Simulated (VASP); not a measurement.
TiH2: single point with PBE

The system is TiH2.

```xyz
3
Lattice="-1.5965 1.5965 2.1335 1.5965 -1.5965 2.1335 1.5965 1.5965 -2.1335" Properties=species:S:1:pos:R:3 pbc="T T T"
Ti    0.0000    0.0000    0.0000
H     0.0000    1.5965    1.0668
H     1.5965    0.0000    1.0668
```

```
Program             : VASP 6.6.1
Task                : single point
Functional          : PBE
Potentials or basis : VASP PAW PBE potentials, release 64 (Ti_sv, H)
Cutoff              : 520 eV
k mesh              : 8 × 8 × 8
Occupations         : gaussian, width 0.1 eV
Spin                : no spin polarisation
```

- Pressure: -1.1 GPa
- Band gap on the k mesh: none (metal or under the smearing width)

Stress tensor (GPa, compression positive):
```
-0.93  0.00  0.00
 0.00 -0.93  0.00
 0.00  0.00 -1.38
```

Levels at points of the mesh, in eV from the Fermi level:
```csv
k point,band 4,band 5,band 6,band 7,band 8,band 9,band 10,band 11
"(0.00, 0.00, 0.00)",-33.33,-10.51,-0.34,-0.34,-0.06,0.52,1.27,1.67
"(0.50, 0.00, 0.00)",-33.37,-7.27,-5.17,-0.36,0.08,2.18,2.36,4.75
"(0.50, 0.50, 0.00)",-33.44,-5.74,-5.48,-3.00,2.23,2.35,2.53,6.79
"(0.50, 0.50, 0.50)",-33.49,-6.24,-4.71,-2.92,2.35,2.40,2.40,7.11
```

Run time: 10 s on 1 thread of Intel(R) Xeon(R) 6975P-C (Granite Rapids) (shared host), peak memory 0.14 GiB.
